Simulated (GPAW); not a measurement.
CoGe, 8 atoms in the cell. It takes space group P2_13 (No. 198, cubic). Conventional cell: a = 4.579 Å, b = 4.579 Å, c = 4.579 Å, α = 90.00°, β = 90.00°, γ = 90.00°. Ge (site symmetry 3) has 7 Co at 2.36 to 2.57 Å as nearest neighbours. Co (site symmetry 3) has 7 Ge at 2.36 to 2.57 Å as nearest neighbours. The cell is a database's computed one.

```yaml
Program: GPAW 26.7.0
Task: single point
Functional: PBEsol
Potentials_or_basis: PAW data sets generated in the run's folder for this functional
Cutoff: 600 eV
Basis: pw
k_mesh: 6 × 6 × 6
Occupations: fermi-dirac, width 0.05 eV
Spin: no spin polarisation
Maxiter: 150
```

Potentials or basis: PAW data sets generated in the run's folder for this functional, pw.

Run with:

```bash
$ gpaw-setup -f PBEsol Co Ge
$ OMP_NUM_THREADS=1 python run.py
```

Hardware: 1 thread of Arm Neoverse V1, with other jobs on the host.

**Question.** How long does it take, and how much memory?

**Answer.** Wall time 3.1 min on 1 thread of Arm Neoverse V1, on a shared host, peak memory 0.31 GiB. Counts: scf iterations 13, plane waves 3232, bands 51, k points 40.
